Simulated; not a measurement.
# BN (P6_3/mmc) in the unnamed code: settings compared

One crystal, BN, is run at these levels: r2SCAN, exchange-only PBE, LDA, PBEsol; tasks: Born charges and dielectric tensor, band structure, single point, equation of state.

All numbers are computed with the unnamed code; they aren't measurements. Logs are shortened: lines on timing, memory, paths and dates and some standing lists are left out, and cuts for length are marked.

## Step 1: Starting point

Symmetry: P6_3/mmc, No. 194, hexagonal system. Conventional cell: a = 2.498 Å, b = 2.498 Å, c = 6.636 Å, α = 90.00°, β = 90.00°, γ = 120.00°. N (site symmetry -6m2) is surrounded by 3 B at 1.44 Å. B (site symmetry -6m2) is surrounded by 3 N at 1.44 Å.

## Step 2: Born charges and dielectric tensor, r2SCAN

input.yaml

```yaml
crystal:
  lattice:
    - [2.49824, 0.0, 0.0]
    - [-1.24912, 2.1635393048, 0.0]
    - [0.0, 0.0, 6.6357]
  atoms:
    - { symbol: "N", position: [0.6666666667, 0.3333333333, 0.25] }
    - { symbol: "N", position: [0.3333333333, 0.6666666667, 0.75] }
    - { symbol: B, position: [0.6666666667, 0.3333333333, 0.75] }
    - { symbol: B, position: [0.3333333333, 0.6666666667, 0.25] }
hamiltonian:
  xc: r2scan
  pseudopotentials: { kind: paw }
kpoints:
  mp_grid: { grid: [12, 12, 4] }
scf:
  occupations: { method: fixed }
output:
  eigenvalues: true
dielectric:
  method: response
```

Potentials or basis: unnamed-code PAW.

On the command line:

```bash
$ dft run input.yaml --threads 2 --pin off --max-ram 5120MiB --backend cpu --events-out ev --progress --plain --runs-dir out
```

The log of the run:

```text
Warning: RAYON_NUM_THREADS=2 ignored (pool sized by the plan → 2); use --threads N
Engine: dft, aarch64-unknown-linux-gnu
Pseudopotentials: kind: paw
Pseudopotential: N, paw, valence charge 5, recommended cutoff 500 eV (meta_gga), N.paw
Pseudopotential: B, paw, valence charge 3, recommended cutoff 500 eV (meta_gga), B.paw
Functional definition: r2SCAN
  parameter k0 = 0.174
  parameter k1 = 0.065
  parameter a1 = 4.9479
  exchange = r2scan_x(k0 = k0, k1 = k1, a1 = a1)
  correlation = r2scan_c
Crystal: 4 atoms, lattice volume = 35.866 Å³
Basis set: ecut = 500 eV, 883 PW (Γ), exchange–correlation on 80×80×200 points (64 copies of the dense FFT grid, shifted against one another)
Bands: 12, of which v1, the nominal top of the filled ones, is band 8 counted from 1 (7 counted from 0)
Symmetry: 24 space group operations
k-points: 164 of 576 (irreducible under 2 space group operations, time reversal used)
Non-local potential: N, projectors of the file, l = 0: 2, l = 1: 2, l = 2: 1
Non-local potential: B, projectors of the file, l = 0: 2, l = 1: 2, l = 2: 1
PAW form: soft (Blöchl's): semilocal exchange-correlation on the pseudo side does not see the compensation charge
PAW frozen core: N, regenerated for the run's functional (the file was generated under x = pbe(κ = 0.804, μ = 0.2195149727645171), c = pbe(β = 0.06672455060314922))
PAW frozen core: B, regenerated for the run's functional (the file was generated under x = pbe(κ = 0.804, μ = 0.2195149727645171), c = pbe(β = 0.06672455060314922))
PAW one-centre angular grid: N, 302 points (default); XC on 160 Gauss nodes
PAW one-centre angular grid: B, 302 points (default); XC on 160 Gauss nodes
Initial density: superposition of atomic densities (neutral atoms: chi_scale 0, normalization atom), corrected by the library's trained network
Initial wavefunctions: pseudopotential atomic-orbital guess
Functional: x = r2scan, c = r2scan; τ floored in thin density (d = 2e-4 eV/Å³)
SCF iter   1: F=—  HF=-1088.114517 eV  |F-HF|=—  |Δ(HF+E_count)|=         —  Δρ=8.66e-3  dr2=1.97e-2  dr2_τ=6.99e-1  ethr=1.77e-3  ⟨swp⟩=5.5  Hψ=10799  notcnv=0  defer=308
preconditioner: auto → none  [insulator: Δε(μ)=4.868 eV  Ē_g=16.908 eV  n_scr=4 (ndim 8)  ℏωp=24.8 eV  f_vac=0.022  ε∞_Penn≈3.2]
SCF iter   2: F=—  HF=-1088.245499 eV  |F-HF|=—  |Δ(HF+E_count)|=   1.31e-1  Δρ=5.13e-3  dr2=4.16e-3  dr2_τ=3.05e-4  ethr=1.23e-4  ⟨swp⟩=2.1  Hψ=4942  notcnv=0  defer=324
SCF iter   3: F=—  HF=-1088.245230 eV  |F-HF|=—  |Δ(HF+E_count)|=   2.69e-4  Δρ=8.89e-4  dr2=2.05e-4  dr2_τ=1.03e-4  ethr=2.60e-5  ⟨swp⟩=3.0  Hψ=3603  notcnv=0  defer=328
SCF iter   4: F=—  HF=-1088.245213 eV  |F-HF|=—  |Δ(HF+E_count)|=   1.68e-5  Δρ=2.81e-4  dr2=1.98e-5  dr2_τ=1.70e-6  ethr=1.28e-6  ⟨swp⟩=2.0  Hψ=3242  notcnv=0  defer=327
SCF iter   5: F=—  HF=-1088.245207 eV  |F-HF|=—  |Δ(HF+E_count)|=   5.60e-6  Δρ=1.02e-4  dr2=2.25e-6  dr2_τ=2.25e-7  ethr=1.24e-7  ⟨swp⟩=2.0  Hψ=3199  notcnv=0  defer=100
SCF iter   6: F=—  HF=-1088.245210 eV  |F-HF|=—  |Δ(HF+E_count)|=   2.98e-6  Δρ=4.04e-5  dr2=3.93e-7  dr2_τ=8.48e-9  ethr=1.41e-8  ⟨swp⟩=2.0  Hψ=3009  notcnv=0  defer=29
SCF iter   7: F=—  HF=-1088.245210 eV  |F-HF|=—  |Δ(HF+E_count)|=   6.41e-8  Δρ=4.99e-6  dr2=4.61e-9  dr2_τ=3.36e-10  ethr=2.46e-9  ⟨swp⟩=2.8  Hψ=3544  notcnv=0  defer=19
SCF iter   8: F=—  HF=-1088.245210 eV  |F-HF|=—  |Δ(HF+E_count)|=   1.09e-9  Δρ=1.15e-6  dr2=2.83e-10  dr2_τ=6.98e-12  ethr=2.88e-11  ⟨swp⟩=2.1  Hψ=3258  notcnv=0  defer=20
SCF iter   9: F=-1088.245210 eV  HF=-1088.245210 eV  |F-HF|=4.55e-13  |Δ(HF+E_count)|=  3.91e-11  Δρ=5.79e-8  dr2=5.94e-13  dr2_τ=2.37e-14  ethr=1.00e-12  ⟨swp⟩=3.8  Hψ=6857  notcnv=0
SCF 1 converged in 9 iterations: F = -1088.245210 eV  dr2 = 5.94e-13
DFPT response loops at Γ: preconditioner auto → Resta (q_TF=auto, 2.385 Å⁻¹)  ε∞=3.5 (no band partly filled); β = 1.00, the filter's whole step (`scf.mixing.beta` (0.50) is not read by the response loops at its default; to damp them type it under 1.00, their step now; it binds the ground state too); Broyden in place of MSR1
SCF converged after 9 iterations
Free energy (F): -1088.245210 eV
Harris-Foulkes:  -1088.245210 eV  (|F-HF|=4.55e-13)
Internal energy: -1088.245210 eV  (E = F + TS)
E sigma→0 (E₀):  -1088.245210 eV
Fermi energy:    4.523225 eV
--- Per-component energies (eV) ---
  E_band       = -47.239607
  E_kinetic    = 367.804709
  E_local      = -692.709214  (includes V_loc(G=0)·N_el)
  E_nonlocal   = 114.226063
  E_hartree    = 224.362859
  E_xc         = -182.173086
  E_vxc        = -252.615057  (∫ρ·V_xc dr)
  E_paw        = -419.729360  (= ΣΔE_a)
  E_vpaw       = -47.109390  (= ΣTr[D̂ρ^β])
  E_aug_tail   = 0.000041  (compensation charges beyond the density's cutoff)
  E_vtau       = 14.437528  (kinetic-family band-sum trace: ∫τ·v_τ [+ j·A + Jᵃ·Aᵃ] dr)
  E_ewald      = -499.931209
  E_core_change = -0.096013  (= ΣΔE_core)
  E_smearing   = -0.000000  (= −TS)
  E_closure    = 0.000000  (closes the sum)
  Σ components = -1088.245210   (vs F -1088.245210, Δ=0.00e0)
--- Band table (eV; the first three rows and the last of 164) ---
  k-point 0: bands = ["-14.3085", "-14.0171", "-1.8971", "0.2859", "3.1819", "3.1819", "3.2207", "3.2207", "10.1619", "15.6318", "16.9534", "16.9534"]
  k-point 1: bands = ["-14.2680", "-14.0621", "-1.6310", "-0.1088", "3.1876", "3.1876", "3.2150", "3.2150", "10.8967", "14.6124", "16.9723", "16.9723"]
  k-point 2: bands = ["-14.1673", "-14.1673", "-0.9301", "-0.9301", "3.2013", "3.2013", "3.2013", "3.2013", "12.6626", "12.6626", "17.0186", "17.0186"]
  k-point 163: bands = ["-11.0883", "-11.0883", "-3.3851", "-3.3851", "-1.5639", "-1.5639", "3.3830", "3.3830", "10.8933", "10.8933", "17.3143", "17.3143"]
--- Dielectric response (ions clamped): 2 representative field directions + reference, on 164 of 576 k-points (Σ response iterations 13) ---
  k mesh reduced under 2 symmetry operations, with k and −k counted as one. Each operation leaves every solved perturbation unchanged. A smaller set is not considered because the run solves the response to a homogeneous field
  ε∞ (high-frequency dielectric tensor):
        4.404892    -0.000000     0.000000
       -0.000000     4.404892     0.000000
        0.000000     0.000000     2.638411
  Born effective charges Z* (e; rows j = field, columns β = displacement):
    site 0:
        -2.71681    0.00000    0.00000
         0.00000   -2.71681   -0.00000
         0.00000   -0.00000   -0.78114
    site 1:
        -2.71681    0.00000    0.00000
         0.00000   -2.71681   -0.00000
         0.00000   -0.00000   -0.78114
    site 2:
         2.71681   -0.00000   -0.00000
        -0.00000    2.71681    0.00000
         0.00000    0.00000    0.78114
    site 3:
         2.71681   -0.00000   -0.00000
        -0.00000    2.71681    0.00000
         0.00000    0.00000    0.78114
  Z* charge neutrality: 5.252e-4 e pre-enforcement
  k-mesh period / interband length: 30.0 Å / 1.29 Å = 23.27 at k = (0.0000, -0.5000, 0.2500), direct gap 5.508 eV — 14 or more, which is no proof of convergence
```

It took 24 s on 2 threads of Arm Neoverse V2, shared host; peak memory 0.75 GiB.

Results:

```yaml
Free_energy: -1088.2452 eV
Band_gap_on_the_k_mesh: 4.85 eV, indirect (least direct gap 5.29 eV)
Electronic_dielectric_tensor_diagonal: 4.40, 4.40, 2.64
Born_charges_mean_of_the_diagonal: N -2.07; B +2.07 e
```

Levels at points of the mesh, in eV from the valence-band top:
```csv
k point,band 6,band 7,band 8,band 9,band 10,band 11
"(0.00, 0.00, 0.00)",-1.34,-1.30,-1.30,5.64,11.11,12.43
"(0.00, 0.00, -0.50)",-1.32,-1.32,-1.32,8.14,8.14,12.50
"(0.00, -0.50, 0.00)",-4.22,-1.46,-0.44,4.85,6.31,10.26
"(0.00, -0.50, -0.50)",-4.26,-0.93,-0.93,5.32,5.32,10.70
"(-0.50, 0.00, 0.00)",-4.22,-1.46,-0.44,4.85,6.31,10.26
"(-0.50, 0.00, -0.50)",-4.26,-0.93,-0.93,5.32,5.32,10.70
```

Electronic dielectric tensor:
```
4.40 0.00 0.00
0.00 4.40 0.00
0.00 0.00 2.64
```

Born effective charge tensors (e):
atom 1, N
```
-2.72  0.00  0.00
 0.00 -2.72  0.00
 0.00  0.00 -0.78
```
atom 2, N
```
-2.72  0.00  0.00
 0.00 -2.72  0.00
 0.00  0.00 -0.78
```
atom 3, B
```
2.72 0.00 0.00
0.00 2.72 0.00
0.00 0.00 0.78
```
atom 4, B
```
2.72 0.00 0.00
0.00 2.72 0.00
0.00 0.00 0.78
```

Caveat: the PAW data sets come from PBE, with cores solved anew for the run's functional, which leaves a small shift of forces and pressure. A k mesh can miss the band edges.

## Step 3: Band structure, exchange-only PBE

Edit input.yaml of step 2 so:

```diff
@@ -11,3 +11,3 @@
 hamiltonian:
-  xc: r2scan
+  xc: { exchange: pbe, correlation: none }
   pseudopotentials: { kind: paw }
@@ -15,7 +15,15 @@
   mp_grid: { grid: [12, 12, 4] }
+  band_path:
+    path:
+      - [[0.0, 0.0, 0.0], [0.5, 0.0, 0.0], [0.3333333333, 0.3333333333, 0.0], [0.0, 0.0, 0.0], [0.0, 0.0, 0.5], [0.5, 0.0, 0.5], [0.3333333333, 0.3333333333, 0.5], [0.0, 0.0, 0.5]]
+      - [[0.5, 0.0, 0.5], [0.5, 0.0, 0.0]]
+      - [[0.3333333333, 0.3333333333, 0.0], [0.3333333333, 0.3333333333, 0.5]]
+    npoints: 14
 scf:
-  occupations: { method: fixed }
+  occupations: { method: fermi_dirac, width: 0.05 }
+  n_extra_bands: 10
 output:
+  forces: true
+  stress: true
   eigenvalues: true
-dielectric:
-  method: response
+  fatbands: true
```

Potentials or basis: unnamed-code PAW.

On the command line:

```bash
$ dft run input.yaml --threads 2 --pin off --max-ram 5120MiB --backend cpu --events-out ev --progress --plain --runs-dir out
```

Wall time 1.9 s (2 threads of Arm Neoverse V2, shared host); peak memory 0.29 GiB.

Results (log left out):

```yaml
Free_energy: -1062.3352 eV
Pressure: 18.3 GPa
Band_gap_on_the_k_mesh: 4.36 eV, indirect (least direct gap 4.70 eV)
Band_gap_along_the_path: 4.31 eV, indirect (least direct gap 4.70 eV)
```

Stress tensor (GPa, compression positive):
```
23.44  0.00  0.00
 0.00 23.44  0.00
 0.00  0.00  8.05
```

Levels at the corners of the path, in eV from the valence-band top:
| point | band 6 | band 7 | band 8 | band 9 | band 10 | band 11 |
| --- | --- | --- | --- | --- | --- | --- |
| Γ | -1.40 | -1.36 | -1.36 | 5.30 | 10.38 | 11.70 |
| M | -4.13 | -1.48 | -0.47 | 4.31 | 5.67 | 9.71 |
| K | -7.14 | -0.12 | -0.12 | 4.87 | 4.87 | 10.96 |
| Γ | -1.40 | -1.36 | -1.36 | 5.30 | 10.38 | 11.70 |
| A | -1.38 | -1.38 | -1.38 | 7.68 | 7.68 | 11.76 |
| L | -4.16 | -0.96 | -0.96 | 4.77 | 4.77 | 10.15 |
| H | -7.14 | -0.04 | -0.04 | 4.65 | 4.65 | 12.18 |
| A | -1.38 | -1.38 | -1.38 | 7.68 | 7.68 | 11.76 |
| L | -4.16 | -0.96 | -0.96 | 4.77 | 4.77 | 10.15 |
| M | -4.13 | -1.48 | -0.47 | 4.31 | 5.67 | 9.71 |
| K | -7.14 | -0.12 | -0.12 | 4.87 | 4.87 | 10.96 |
| H | -7.14 | -0.04 | -0.04 | 4.65 | 4.65 | 12.18 |

Caveat: so large a pressure means that the cell lies far from this level's equilibrium, or that cutoff or potentials fall short; the pressure holds a Pulay correction of +0.7 GPa for the finite cutoff; the PAW data sets come from PBE, with cores solved anew for the run's functional, which leaves a small shift of forces and pressure.

## Step 4: Band structure, LDA

Edit input.yaml of step 3 so:

```diff
@@ -11,4 +11,4 @@
 hamiltonian:
-  xc: { exchange: pbe, correlation: none }
-  pseudopotentials: { kind: paw }
+  xc: lda
+  pseudopotentials: { kind: paw, xc_functional: lda, accuracy: standard }
 kpoints:
@@ -28,2 +28,2 @@
   eigenvalues: true
-  fatbands: true
+  fatbands: false
```

Potentials or basis: JTH PAW LDA.

On the command line:

```bash
$ dft run input.yaml --threads 2 --pin off --max-ram 5120MiB --backend cpu --events-out ev --progress --plain --runs-dir out
```

The log of the run:

```text
Warning: the checks of this N dataset prove no rule for summing its radial tables, as where they were carried onto another mesh than they were made on, and Gregory's rule is taken, under which a leading mesh point left out moves its sums only by what lay on the interval it spanned. That does not make them correct, and they differ from Quantum ESPRESSO's on this file; a re-export a fraction of a mesh step off can move them. hamiltonian.pseudopotentials.radial_quadrature: simpson_from_first_knot sums it by `pw.x`'s rule; on a PAW file no value gives `pw.x`'s numbers. What more to know: hamiltonian.pseudopotentials.radial_quadrature, in the input reference
Warning: the checks of this B dataset prove no rule for summing its radial tables, as where they were carried onto another mesh than they were made on, and Gregory's rule is taken, under which a leading mesh point left out moves its sums only by what lay on the interval it spanned. That does not make them correct, and they differ from Quantum ESPRESSO's on this file; a re-export a fraction of a mesh step off can move them. hamiltonian.pseudopotentials.radial_quadrature: simpson_from_first_knot sums it by `pw.x`'s rule; on a PAW file no value gives `pw.x`'s numbers. What more to know: hamiltonian.pseudopotentials.radial_quadrature, in the input reference
Warning: RAYON_NUM_THREADS=2 ignored (pool sized by the plan → 2); use --threads N
scf.n_extra_bands = 10 over 8 filled bands (N_el = 16.0): the run solves 18 bands
Engine: dft, aarch64-unknown-linux-gnu
Pseudopotentials: kind: paw
[... 60 lines left out ...]
  P = ⅓ Tr σ = -3.1718 GPa (-31.718 kbar)
--- Band table (eV; the first three rows and the last of 57) ---
  k-point 0: bands = ["-13.1442", "-12.8291", "-1.8699", "0.3454", "3.1599", "3.1599", "3.1973", "3.1973", "9.4419", "14.5508", "15.9767", "15.9767", "16.1036", "16.1036", "16.9311", "17.4233", "19.4725", "20.8725"]
  k-point 1: bands = ["-13.1007", "-12.8781", "-1.6017", "-0.0593", "3.1653", "3.1653", "3.1918", "3.1918", "10.1629", "13.6832", "15.9948", "15.9948", "16.0845", "16.0845", "17.1017", "17.3955", "19.5765", "20.4603"]
  k-point 2: bands = ["-12.9921", "-12.9921", "-0.8939", "-0.8939", "3.1785", "3.1785", "3.1785", "3.1785", "11.8675", "11.8675", "16.0392", "16.0392", "16.0392", "16.0392", "17.2984", "17.2984", "19.9020", "19.9020"]
  k-point 56: bands = ["-9.2486", "-9.2486", "-3.4981", "-3.4981", "-2.5744", "-2.5744", "4.4915", "4.4915", "9.0093", "9.0093", "16.1247", "16.1247", "18.2710", "18.2710", "21.9141", "21.9141", "22.3336", "22.3336"]
```

bands.tsv:

```text
# k_distance	band_0	band_1	band_2	band_3	band_4	band_5	band_6	band_7	band_8	band_9	band_10	band_11	band_12	band_13	band_14	band_15	band_16	band_17
# fermi_ev = 6.581779
# lock_threshold_ev = 1e-6
[... 145 lines left out ...]
9.286893	-15.830416	-15.830416	-10.098464	-10.061091	-9.155834	-9.155834	-2.094774	-2.094774	2.438746	2.438746	9.232475	9.884537	11.648335	11.648335	15.224290	15.419062	15.778098	15.778098
9.320710	-15.830404	-15.830404	-10.089226	-10.070419	-9.156119	-9.156119	-2.091439	-2.091439	2.430339	2.430339	9.383318	9.710372	11.678770	11.678770	15.281175	15.378185	15.758622	15.758622
9.354527	-15.830398	-15.830398	-10.079837	-10.079837	-9.156215	-9.156215	-2.090306	-2.090306	2.427490	2.427490	9.542931	9.542931	11.689183	11.689183	15.332354	15.332355	15.751792	15.751792
```

It took 6.6 s on 2 threads of Arm Neoverse V2, shared host; peak memory 0.49 GiB.

What came out:

* Free energy: -1050.7112 eV
* Pressure: -3.2 GPa
* Band gap on the k mesh: 4.09 eV, indirect (least direct gap 4.52 eV)
* Band gap along the path: 4.05 eV, indirect (least direct gap 4.52 eV)

Levels at the corners of the path, in eV from the valence-band top:
```
point  band 4  band 5  band 6  band 7  band 8  band 9  band 10  band 11  band 12  band 13
    Γ   -4.19   -1.38   -1.38   -1.34   -1.34    4.91    10.01    11.44    11.44    11.57
    M   -8.87   -4.22   -4.15   -1.53   -0.48    4.05     5.50     9.49     9.97    12.28
    K   -7.95   -7.10   -7.10   -0.13   -0.13    4.70     4.70    10.36    13.01    13.01
    Γ   -4.19   -1.38   -1.38   -1.34   -1.34    4.91    10.01    11.44    11.44    11.57
    A   -5.43   -1.36   -1.36   -1.36   -1.36    7.33     7.33    11.50    11.50    11.50
    L   -8.91   -4.18   -4.18   -0.98   -0.98    4.54     4.54     9.94     9.94    13.20
    H   -8.03   -7.11   -7.11   -0.04   -0.04    4.47     4.47    11.59    11.59    13.74
    A   -5.43   -1.36   -1.36   -1.36   -1.36    7.33     7.33    11.50    11.50    11.50
    L   -8.91   -4.18   -4.18   -0.98   -0.98    4.54     4.54     9.94     9.94    13.20
    M   -8.87   -4.22   -4.15   -1.53   -0.48    4.05     5.50     9.49     9.97    12.28
    K   -7.95   -7.10   -7.10   -0.13   -0.13    4.70     4.70    10.36    13.01    13.01
    H   -8.03   -7.11   -7.11   -0.04   -0.04    4.47     4.47    11.59    11.59    13.74
```

As with any semilocal functional, this LDA gap is likely too small.

(Part 1 of 2 ends here.)
